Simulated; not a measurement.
# YSi (Cmcm): settings compared, part 2 of 2

Earlier steps stand in the parts before.

## (3) Relaxation of cell and atoms, LDA+U

input.yaml

```yaml
crystal:
  lattice:
    - [2.1432990152, -5.2837738283, 0.0]
    - [2.1432990152, 5.2837738283, 0.0]
    - [0.0, 0.0, 3.83365494]
  atoms:
    - { symbol: "Y", position: [0.85937218, 0.14062782, 0.25] }
    - { symbol: "Y", position: [0.14062782, 0.85937218, 0.75] }
    - { symbol: Si, position: [0.57552388, 0.42447612, 0.25] }
    - { symbol: Si, position: [0.42447612, 0.57552388, 0.75] }
hamiltonian:
  xc: lda
  pseudopotentials: { kind: paw }
  hubbard: { sites: [{ species: "Y", l: d, u_eff: 6.2 }] }
kpoints:
  mp_grid: { grid: [7, 7, 7] }
scf:
  occupations: { method: fermi_dirac, width: 0.05 }
output:
  forces: true
  stress: true
relax:
  f_tol: 0.01
  max_steps: 40
  cell: { stress_tol: 0.05 }
```

Potentials or basis: built-in PAW.

Launch:

```
$ dft run input.yaml --threads 2 --pin off --max-ram 5120MiB --backend cpu --events-out ev --progress --plain --runs-dir out
```

The program printed:

```text
Warning: RAYON_NUM_THREADS=2 ignored (pool sized by the plan → 2); use --threads N
Y: projections on atomic orbitals take those of the free atom [Ar 3d10] 4s2 4p6 4d1 5s2, of charge +0.00 (hamiltonian.pseudopotentials.projection_atoms); the dataset's partial waves leave at most 3.7e-6 of an orbital's norm unspanned inside its sphere
Si: projections on atomic orbitals take those of the free atom [Ne] 3s2 3p2, of charge +0.00 (hamiltonian.pseudopotentials.projection_atoms); the dataset's partial waves leave at most 6.1e-8 of an orbital's norm unspanned inside its sphere
Engine: dft, x86_64-unknown-linux-gnu
Pseudopotentials: kind: paw
Pseudopotential: Y, paw, valence charge 11, recommended cutoff 420 eV (normal), Y.paw
Pseudopotential: Si, paw, valence charge 4, recommended cutoff 420 eV (normal), Si.paw
Functional definition: SPW92
  exchange = slater_x
  correlation = pw_c
Crystal: 4 atoms, lattice volume = 86.830 Å³
Basis set: ecut = 420 eV, 1711 PW (Γ)
Bands: 19, of which v1, the nominal top of the filled ones, is band 15 counted from 1 (14 counted from 0)
Symmetry: 8 space group operations
Space group: Cmcm (ITA 63), of the structure as read, at distance tolerance 4.4e-5 Å
k-points: 64 of 343
Non-local potential: Y, projectors of the file, l = 0: 3, l = 1: 2, l = 2: 2, l = 3: 1
Non-local potential: Si, projectors of the file, l = 0: 2, l = 1: 2, l = 2: 2
PAW form: soft (Blöchl's): semilocal exchange-correlation on the pseudo side does not see the compensation charge
PAW frozen core: Y, regenerated for the run's functional, and the local potential with it (the file was generated under x = pbe(κ = 0.804, μ = 0.2195149727645171), c = pbe(β = 0.06672455060314922))
PAW frozen core: Si, regenerated for the run's functional, and the local potential with it (the file was generated under x = pbe(κ = 0.804, μ = 0.2195149727645171), c = pbe(β = 0.06672455060314922))
PAW one-centre angular grid: Y, 590 points (default); XC on 64 Gauss nodes
PAW one-centre angular grid: Si, 110 points (default); XC on 64 Gauss nodes
Initial density: superposition of atomic densities (chi_scale 0.1, normalization cell, long waves of neutral atoms under a Hubbard term (reshape's long-wave potential 0.00 eV rms, cloud 3.01 Å wide))
Initial wavefunctions: pseudopotential atomic-orbital guess
[... 85 lines left out ...]
E sigma→0 (E₀):  -8701.856263 eV
Entropy (-TS):   -0.020765 eV (-5.191 meV/atom)
Fermi energy:    10.854054 eV
--- Per-component energies (eV) ---
  E_band       = -200.682507
  E_kinetic    = 688.917081
  E_local      = -1230.058683  (includes V_loc(G=0)·N_el)
  E_nonlocal   = 160.614291
  E_hartree    = 391.713771
  E_xc         = -454.017771
  E_vxc        = -492.508681  (∫ρ·V_xc dr)
  E_hubbard    = 9.140094  (on-site DFT+U / exact-exchange correction)
  E_vhub       = 7.018397  (the Hubbard potential's part of the band-sum identity)
  E_paw        = -6420.259331  (= ΣΔE_a)
  E_vpaw       = -118.092374  (= ΣTr[D̂ρ^β])
  E_aug_tail   = 0.000015  (compensation charges beyond the density's cutoff)
  E_ewald      = -1848.723181
  E_core_change = 0.827833  (= ΣΔE_core)
  E_smearing   = -0.020765  (= −TS)
  E_closure    = 0.000000  (closes the sum)
  Σ components = -8701.866645   (vs F -8701.866645, Δ=0.00e0)
--- Forces (eV/Å), atoms counted from 1 ---
  atom   1  Y      0.00000000     0.00461866     0.00000000
  atom   2  Y      0.00000000    -0.00461866    -0.00000000
  atom   3  Si     0.00000000    -0.00112840    -0.00000000
  atom   4  Si     0.00000000     0.00112840     0.00000000
  max |Σ_I F_I| component: 8.67e-19 eV/Å
--- Stress (GPa, compression-positive) ---
       -0.018516      -0.000000      -0.000000
       -0.000000       0.019314       0.000000
       -0.000000       0.000000       0.003307
  P = ⅓ Tr σ = 0.0014 GPa (0.014 kbar)
Occupation matrices written to <dir>
--- Relaxed structure (6 steps of the walk, 6 accepted, 1 SCFs on fresh bases) ---
  F+E_penalty+E_count = -8701.86664513 eV   max|allowed force component| = 4.619e-3 eV/Å   (the final SCF, on the basis selected at the relaxed cell)
  cell:  # Å, volume = 91.4961 Å³
    - [2.162795045110936, -5.3955626710452345, 0.0]
    - [2.162795045110936, 5.3955626710452345, 0.0]
    - [0.0, 0.0, 3.9203121284456723]
  atoms:
    - { symbol: Y, position: [0.8596141419137011, 0.1403858580862989, 0.25] }
    - { symbol: Y, position: [0.1403858580862989, 0.8596141419137011, 0.75] }
    - { symbol: Si, position: [0.5793147407019088, 0.4206852592980912, 0.25] }
    - { symbol: Si, position: [0.42068525929809125, 0.5793147407019088, 0.75] }
```

occupation_matrices:

```text
# The occupation matrices of the corrected shells as a run of the program 0.0.0 ended. An entry of
# hamiltonian.hubbard.sites starts from them by `starting_ns: <path of this file>`, where that key's refused
# combinations let it.
# Free energy -8701.866645 eV.
# projection_atom_Y: [Ar 3d10] 4s2 4p6 4d1 5s2
# projection_atom_Si: [Ne] 3s2 3p2
format: dft-occupation-matrices/1
[... 20 lines left out ...]
      - [0.0, 0.23597916110893394, 0.0, 0.0, 0.0]
      - [0.0, 0.0, 0.17466126482400307, 0.0, 0.0]
      - [0.019614258449782023, 0.0, 0.0, 0.1985027470761987, 0.0]
      - [0.0, 0.0, 0.0, 0.0, 0.14643917757679606]
  site1_d:
    matrix:
      - [0.15262696848910678, 0.0, 0.0, 0.019614258449782023, 0.0]
      - [0.0, 0.2359791611089339, 0.0, 0.0, 0.0]
      - [0.0, 0.0, 0.17466126482400304, 0.0, 0.0]
      - [0.019614258449782023, 0.0, 0.0, 0.1985027470761987, 0.0]
      - [0.0, 0.0, 0.0, 0.0, 0.14643917757679606]
```

Run time: 66 s. Hardware: 2 threads of Intel Xeon at 2.50GHz (Skylake/Cascade Lake), shared host; peak memory 0.54 GiB.

Results:

```yaml
Free_energy: -8701.8666 eV
Relaxed_volume: 22.87 Å³/atom
Relaxed_cell: a = 5.813 Å, b = 5.813 Å, c = 3.920 Å, α = 90.00°, β = 90.00°, γ = 136.31°
Space_group_after_relaxing_to_0.05_Å: Cmcm (No. 63)
Energy_gained_by_relaxing: 15.2 meV/atom
Ionic_steps: 7
Pressure_after_relaxing: 0.0 GPa
Largest_force_after_relaxing: 0.005 eV/Å
```

Forces in eV/Å, atoms in the order of the input:
```
Y    0.000  0.005  0.000
Y    0.000 -0.005  0.000
Si   0.000 -0.001  0.000
Si   0.000  0.001  0.000
```

Step by step:
```
step  energy change (eV)  largest force (eV/Å)  volume (Å³)
   1              0.0000                0.2808        86.83
   2             -0.0333                0.2785        93.17
   3             -0.0558                0.1056        91.36
   4             -0.0583                0.0714        91.40
   5             -0.0602                0.0120        91.38
   6             -0.0602                0.0046        91.50
   7             -0.0609                0.0046        91.50
```

Final structure:
```xyz
4
Lattice="2.1628 -5.3956 0.0000 2.1628 5.3956 0.0000 0.0000 0.0000 3.9203" Properties=species:S:1:pos:R:3 pbc="T T T"
Y     2.1628   -3.8806    0.9801
Y     2.1628    3.8806    2.9402
Si    2.1628   -0.8559    0.9801
Si    2.1628    0.8559    2.9402
```

Eigenvalues of the final occupation matrices:
| site | spin | trace | eigenvalues |
| --- | --- | --- | --- |
| site 1 | 1 | 0.91 | 0.15 0.15 0.17 0.21 0.24 |
| site 2 | 1 | 0.91 | 0.15 0.15 0.17 0.21 0.24 |

Caveat: the plane-wave basis is chosen anew once the cell has moved, so the energies of steps on either side of that aren't comparable; the PAW data sets come from PBE, with cores solved anew for the run's functional, which leaves a small shift of forces and pressure; the U is typed as a test and isn't derived for this compound.
